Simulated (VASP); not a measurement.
Crystal: ZrPbO3.

```
Zr Pb O
1.0
     4.20893    0.00000    0.00000
     0.00000    4.20893    0.00000
     0.00000    0.00000    4.20893
Zr Pb O
1 1 3
Direct
  0.00000 0.00000 0.00000
  0.50000 0.50000 0.50000
  0.50000 0.00000 0.00000
  0.00000 0.00000 0.50000
  0.00000 0.50000 0.00000
```

The cell is a database's computed one.

```yaml
Program: VASP 6.6.1
Task: relaxation of cell and atoms
Functional: r2SCAN
Potentials_or_basis: VASP PAW PBE potentials, release 64 (Zr_sv, Pb_d, O)
Cutoff: 600 eV
k_mesh: 6 × 6 × 6
Occupations: gaussian, width 0.02 eV
Spin: no spin polarisation
```

At the start: pressure -5.5 GPa; volume 14.91 Å³/atom.

Where does the relaxation end?

Over 3 steps the energy falls by 9.1 meV/atom and the volume is 14.41 Å³/atom (-3.4 %); space group Pm-3m (No. 221, to 0.05 Å).

The path:
| step | energy change (eV) | largest force (eV/Å) | pressure (GPa) | volume (Å³) |
| --- | --- | --- | --- | --- |
| 1 | 0.0000 | 0.0000 | -5.54 | 74.56 |
| 2 | 0.0199 | 0.0000 | 7.58 | 69.14 |
| 3 | -0.0455 | 0.0000 | -0.04 | 72.03 |

Final structure:
```yaml
crystal:
  lattice:
    - [4.16070, 0.00000, 0.00000]
    - [0.00000, 4.16070, 0.00000]
    - [0.00000, 0.00000, 4.16070]
  atoms:
    - { symbol: Zr, position: [0.00000, 0.00000, 0.00000] }
    - { symbol: Pb, position: [0.50000, 0.50000, 0.50000] }
    - { symbol: O, position: [0.50000, 0.00000, 0.00000] }
    - { symbol: O, position: [0.00000, 0.00000, 0.50000] }
    - { symbol: O, position: [0.00000, 0.50000, 0.00000] }
```

Caveat: the PAW data sets were made with another functional, which shifts forces and pressure a little.

Time and hardware: the r2SCAN cell relaxation behind this (5 atoms in its input) took 4.7 min of wall time on one MPI rank of Intel Xeon 6975P-C (Granite Rapids). The command was `mpirun -np 1 vasp_std > vasp.out`. The host was shared with other jobs.
